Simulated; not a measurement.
Te in place of Se: SnSe and SnTe

The calculation used DFT PBE, scalar-relativistic, plane waves, PAW. All cells share a 420 eV cutoff and Γ-centred k meshes spaced at most about 0.3 Å⁻¹ (about 0.25 or finer for metals, 2π included). No spin polarisation.

Energies over the elements count from the elements' standard structures at the same level, with no fitted energy shifts. The references include grey tin.

SnSe in the nickel arsenide type (P6_3/mmc (No. 194); invented) has a = 4.179 Å, c = 7.491 Å, 28.32 Å³/atom, shortest distance 3.05 Å (Sn–Se), formation energy -0.37 eV/atom, no gap on its mesh:

```xyz
4
Lattice="4.1792 0.0000 0.0000 -2.0896 3.6193 0.0000 0.0000 0.0000 7.4905" Properties=species:S:1:pos:R:3 pbc="T T T"
Sn    0.0000    0.0000    0.0000
Sn    0.0000    0.0000    3.7453
Se    0.0000    2.4129    1.8726
Se    2.0896    1.2064    5.6179
```

Question: Predict cell, gap and energy of SnTe in the same type.

Answer: SnTe (invented) has a = 4.444 Å, c = 7.858 Å, 33.60 Å³/atom, shortest distance 3.23 Å (Sn–Te), formation energy -0.24 eV/atom, no gap on its mesh. The volume per atom changes by +18.6 % and the formation energy by +0.14 eV/atom (from unrounded values). The covalent radius goes from 1.20 Å (Se) to 1.38 Å (Te), a change of +0.18 Å, and the nearest contact of that site goes from 3.05 Å (Se–Sn) to 3.23 Å (Te–Sn); the electronegativity goes from 2.55 to 2.10. The lowest form of SnSe computed here is another, GeS type, Pnma (Materials Project, matches COD), 66 meV/atom lower. That form is held by weak contacts, which a level without dispersion describes poorly. The lowest form of SnTe computed here is another, rock salt type, Fm-3m (COD), 52 meV/atom lower.

```cif
data_structure
_symmetry_space_group_name_H-M 'P6_3/mmc'
_symmetry_Int_Tables_number 194
_cell_length_a 4.4440
_cell_length_b 4.4440
_cell_length_c 7.8578
_cell_angle_alpha 90.000
_cell_angle_beta 90.000
_cell_angle_gamma 120.000
_cell_volume 134.40
loop_
_atom_site_label
_atom_site_type_symbol
_atom_site_symmetry_multiplicity
_atom_site_Wyckoff_symbol
_atom_site_fract_x
_atom_site_fract_y
_atom_site_fract_z
_atom_site_occupancy
Sn1 Sn 2 a 0.00000 0.00000 0.00000 1
Te1 Te 2 c 0.33333 0.66667 0.25000 1
```

Spin–orbit coupling, which can matter for Te, is left out. The zero gap of SnSe P6_3/mmc, SnTe P6_3/mmc may come from the functional, which often closes small gaps. The reference forms of Se and Te are held partly by dispersion forces, which this level lacks. Imaginary modes, an unstable elastic tensor or a fall on shaking show saddle points in SnTe (nickel arsenide type, P6_3/mmc). A cell with a lower form of its own composition isn't stable at this level. Some candidate types were left out of the draw beforehand, so a known form may be missing.

Replacing Se with Te expands the nickel arsenide framework almost as a simple size effect: the Sn–anion contact lengthens by the difference in covalent radius, with slightly more relative growth in the plane than along c. The weaker binding relative to the elements fits the smaller electronegativity difference between Sn and Te, which reduces the ionic contribution, and the poorer overlap of the more diffuse Te 5p orbitals.

Neither compound favours this arrangement. Its face-sharing SnX₆ octahedra bring the cations close together along c, which can pay off for transition metals with partly filled d shells but offers little to Sn(II) with its filled 5s shell. The different preferred structures fit the usual lone-pair picture: Se 4p lies closer to Sn 5s than Te 5p does, so mixing favours an off-centre Sn environment more strongly in the selenide. Because the competing structures differ, the smaller energy gap to the lowest form in SnTe doesn't show that Te inherently favours the nickel arsenide type.
